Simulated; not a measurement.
## Collinear states of SrCr2As2

Theory: DFT PBE, scalar-relativistic, plane waves, PAW.

```yaml
crystal:
  lattice:
    - [-2.05213, 2.05213, 6.13074]
    - [2.05213, -2.05213, 6.13074]
    - [2.05213, 2.05213, -6.13074]
  atoms:
    - { symbol: Sr, position: [0.00000, 0.00000, 0.00000] }
    - { symbol: Cr, position: [0.75000, 0.25000, 0.50000] }
    - { symbol: Cr, position: [0.25000, 0.75000, 0.50000] }
    - { symbol: As, position: [0.35845, 0.35845, 0.00000] }
    - { symbol: As, position: [0.64155, 0.64155, 0.00000] }
```

```json
{
  "plane-wave cutoff": "420 eV",
  "Γ-centred k-mesh": "12×12×12",
  "occupation rule": "Gaussian smearing, 0.1 eV",
  "list of starting moments (μB, in atom order)": "0 3 3 0 0",
  "check for lower electronic states after the SCF": "off"
}
```

All runs keep this geometry, which isn't relaxed for the lowest state (largest force there 0.712 eV/Å, pressure 0.6 GPa) and needn't be a stable compound; relaxing each order would shift the differences by some 10 meV/atom, going by the pressures and a bulk modulus of about 150 GPa. Signs run over the atoms with starting moments. The large starts are 0 4.5 4.5 0 0 μB. The small starts are 0 0.5 0.5 0 0 μB. Site moments are spin moments in atom-centred spheres that scale with the neighbour distance. The states are those that the runs reached from these starts; a lower one can exist.

```
                                  start ends energy above lowest (meV/atom) site moments (μB) gap on mesh (eV) P (GPa)
                                no spin non-magnetic                             150                none over 0.05             metal     -5.9
                          ferromagnetic ferromagnetic                            23.6  Cr +2.16 (×2), As -0.07 (×2) metal     -0.5
        large parallel starting moments ferromagnetic                            23.6  Cr +2.16 (×2), As -0.07 (×2) metal     -0.5
antiferromagnetic in the cell, signs +-  antiferromagnetic                            0.00            Cr +2.44, Cr -2.44             metal      0.6
        small parallel starting moments ferromagnetic                            23.6  Cr +2.16 (×2), As -0.07 (×2) metal     -0.5
```

Time and hardware: 5 timed runs behind this (PBE single point; inputs of 5 atoms) needed 42 s to 4.3 min of wall time each (median 2.8 min), on 2 threads (processor not recorded). The program was a development build.
